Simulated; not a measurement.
Level of theory: DFT PBE, scalar-relativistic, plane waves, PAW. Settings: cutoff 420 eV, Γ-centred meshes spaced at most about 0.3 Å⁻¹, and about 0.25 Å⁻¹ or finer for metals (2π included), Gaussian smearing. Spin is collinear in cells that carry moments; the others ran without spin or lost their moments.

Temperature and zero-point effects are left out.

Two forms of Ti3Al were relaxed alike.

A. (no moments)

```xyz
4
Lattice="0.0000 3.2219 3.2219 3.2219 0.0000 3.2219 3.2219 3.2219 0.0000" Properties=species:S:1:pos:R:3 pbc="T T T"
Ti    4.8328    4.8328    4.8328
Ti    1.6109    1.6109    1.6109
Ti    0.0000    0.0000    0.0000
Al    3.2219    3.2219    3.2219
```

B. (parallel moments up to 0.5 μB)

```xyz
4
Lattice="0.0000 3.2306 3.2306 3.2306 0.0000 3.2306 3.2306 3.2306 0.0000" Properties=species:S:1:pos:R:3 pbc="T T T"
Al    3.2306    3.2306    3.2306
Ti    4.8459    4.8459    4.8459
Ti    1.6153    1.6153    1.6153
Ti    0.0000    0.0000    0.0000
```

Question: Which magnetic state is lower, and by how much?

Answer: B is lower, by 23 meV/atom. The two are one arrangement of atoms in two magnetic states, so this is the energy between those states, with the strain that each brings. A has the BiF3 (D0_3) type, space group Fm-3m (No. 225), 16.7 Å³/atom and no gap on its mesh; B has the BiF3 (D0_3) type, space group Fm-3m (No. 225), 16.9 Å³/atom and no gap. In A, Ti on a site of symmetry -43m has 4 Al at 2.79 Å, 4 Ti at 2.79 Å and 6 Ti at 3.22 Å; around Ti on a site of symmetry m-3m lie 8 Ti at 2.79 Å and 6 Al at 3.22 Å; around Al lie 8 Ti at 2.79 Å and 6 Ti at 3.22 Å. In B, Al has 8 Ti at 2.80 Å and 6 Ti at 3.23 Å; Ti on a site of symmetry -43m has 4 Al at 2.80 Å, 4 Ti at 2.80 Å and 6 Ti at 3.23 Å; around Ti on a site of symmetry m-3m lie 8 Ti at 2.80 Å and 6 Al at 3.23 Å. Origin: A and B, each reached from a Materials Project cell. The lowest form computed isn't among them: it has the Ni3Sn (D0_19) type, space group P6_3/mmc (No. 194), 16.7 Å³/atom, is reached from a cell as deposited in COD and lies 121 meV/atom below the best shown.

For metals, differences of a few meV/atom aren't resolved. The magnetic state reached may not be the lowest.
